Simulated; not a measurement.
## Gradients around a point defect in ZnO with nitrogen replacing O

Defect: nitrogen replacing O, cell charge -1, 48 atoms; a supercell of ZnO (wurtzite type, P6_3mc) built from an entry of the Crystallography Open Database (COD), with the ions relaxed around the defect (PBE).

```
Zn N O
1.0
     9.74820    0.00000    0.00000
    -3.24940    5.62813    0.00000
     0.00000    0.00000   10.40760
Zn N O
24 1 23
Direct
  0.11108 0.33326 0.00780
  0.11092 0.33321 0.49362
  0.11380 0.83542 0.00195
  0.11062 0.83287 0.49883
  0.44177 0.33119 0.00177
  0.44445 0.33305 0.50062
  0.44157 0.83129 0.00172
  0.44521 0.83418 0.50027
  0.77918 0.33195 0.00220
  0.77848 0.33508 0.50012
  0.77897 0.83682 0.00248
  0.77713 0.83180 0.49944
  0.21844 0.17260 0.24867
  0.22125 0.16682 0.74783
  0.21853 0.65490 0.24858
  0.22147 0.66521 0.74770
  0.55607 0.16726 0.25116
  0.55574 0.16679 0.75211
  0.55239 0.66380 0.24953
  0.55580 0.66686 0.75227
  0.89612 0.17168 0.24844
  0.88995 0.16729 0.74762
  0.89173 0.66947 0.24747
  0.88909 0.66707 0.75257
  0.11082 0.33297 0.19173
  0.11104 0.33331 0.68636
  0.11408 0.83549 0.19152
  0.10946 0.83204 0.68991
  0.44562 0.33134 0.19149
  0.44559 0.33428 0.69147
  0.44636 0.83735 0.19159
  0.44591 0.83434 0.69122
  0.77632 0.33356 0.19190
  0.77747 0.33475 0.69109
  0.77413 0.82951 0.19224
  0.77716 0.83129 0.69061
  0.22397 0.16527 0.44352
  0.22246 0.16595 0.93634
  0.22436 0.67093 0.44349
  0.22239 0.66768 0.93628
  0.55629 0.16768 0.44235
  0.55584 0.16686 0.94188
  0.55482 0.66563 0.44119
  0.55539 0.66652 0.94222
  0.88533 0.16384 0.44342
  0.88768 0.16560 0.93637
  0.88857 0.66675 0.43966
  0.88918 0.66718 0.94258
```

Atoms are numbered from 1 in the order listed; like atoms form one site, named after its first atom.

The defect sits at fractional position (0.1108, 0.3330, 0.1917).

Level of theory: DFT, PBE, plane waves and PAW (field gradients read without the response of the frozen cores, which leaves them typically 4 to 6 % off), scalar-relativistic, 420 eV cutoff, Γ-centred 3×4×3 k-points, Fermi–Dirac smearing 0.01 eV, cell charge -1.

Conventions: |V_zz| ≥ |V_yy| ≥ |V_xx|, η = (V_xx − V_yy)/V_zz, C_Q = eQV_zz/h.

Moments used: Q(14N) = 20.44 mb; Q(67Zn) = 122.0 mb; Q(17O) = -25.58 mb.

Problem. What gradients do the nuclei at and around the defect feel?

Solution. The run is not spin-polarised.

```json
{"site": "N", "atoms alike": "1", "distance (Å)": "0.00", "to the next image (Å)": "6.50", "V_zz (10²¹ V/m²)": "-0.37", "η": "0.70", "C_Q (MHz)": "-0.185"}
{"site": "Zn13", "atoms alike": "1", "distance (Å)": "1.91", "to the next image (Å)": "5.05", "V_zz (10²¹ V/m²)": "-6.43", "η": "0.27", "C_Q (MHz)": "-19.0"}
{"site": "Zn15", "atoms alike": "1", "distance (Å)": "1.91", "to the next image (Å)": "5.05", "V_zz (10²¹ V/m²)": "-6.44", "η": "0.27", "C_Q (MHz)": "-19.0"}
{"site": "Zn21", "atoms alike": "1", "distance (Å)": "1.91", "to the next image (Å)": "6.77", "V_zz (10²¹ V/m²)": "-6.46", "η": "0.20", "C_Q (MHz)": "-19.1"}
{"site": "Zn1", "atoms alike": "1", "distance (Å)": "1.91", "to the next image (Å)": "6.77", "V_zz (10²¹ V/m²)": "-6.07", "η": "0.03", "C_Q (MHz)": "-17.9"}
{"site": "Zn2", "atoms alike": "1", "distance (Å)": "3.14", "to the next image (Å)": "7.22", "V_zz (10²¹ V/m²)": "1.94", "η": "0.03", "C_Q (MHz)": "5.72"}
{"site": "O37", "atoms alike": "1", "distance (Å)": "3.24", "to the next image (Å)": "5.60", "V_zz (10²¹ V/m²)": "-1.32", "η": "0.36", "C_Q (MHz)": "0.816"}
{"site": "O30", "atoms alike": "2", "distance (Å)": "6.14", "to the next image (Å)": "6.14", "V_zz (10²¹ V/m²)": "-0.56", "η": "0.20", "C_Q (MHz)": "0.346"}
{"site": "Zn18", "atoms alike": "1", "distance (Å)": "6.75", "to the next image (Å)": "6.75", "V_zz (10²¹ V/m²)": "-0.13", "η": "0.56", "C_Q (MHz)": "-0.383"}
```

The nearest sites are listed, then the nearest (where missing) and the farthest of each element: 9 of 47 sites, with |V_zz| up to 1.58 on the others.

In the pure host the sites of O and Zn aren't cubic and carry a gradient already, which isn't given here, so their values aren't the defect's effect alone.

The impurity has 4 Zn at 1.91 Å; also 1 Zn at 3.14 Å.

The defect repeats with the cell of 48 atoms, so it feels its images. O30 and Zn18 lie about as near to a second image as to the first, so V_zz and η there (zeros too) aren't those beside a lone defect. The shape of the repeated cell lowers the symmetry of the defect's site from 3m to 1, so η and the spread among like neighbours partly reflect the cell. The gap on the mesh is only 0.17 eV, so the electronic state itself may be unsound. A uniform background compensates the cell's charge. With a gap of 0.2 eV on this mesh, small gradients can still move by 0.1 × 10²¹ V/m² or more as the k-mesh gets denser. The cell keeps the host's lattice, and with the defect in it the PBE pressure is 5 GPa (in a charged cell this depends on the convention for the mean potential).

Timing: the run behind this (48 atoms in its input) took 2.9 min on 4 threads of AMD EPYC 9R45 (Zen 5), with a peak memory of 4.9 GiB. Command: `dft run input.yaml --threads 4 --pin off --max-ram 8192MiB --backend cpu --events-out ev --progress --plain --runs-dir out`. The machine was shared, and the program was a development build.
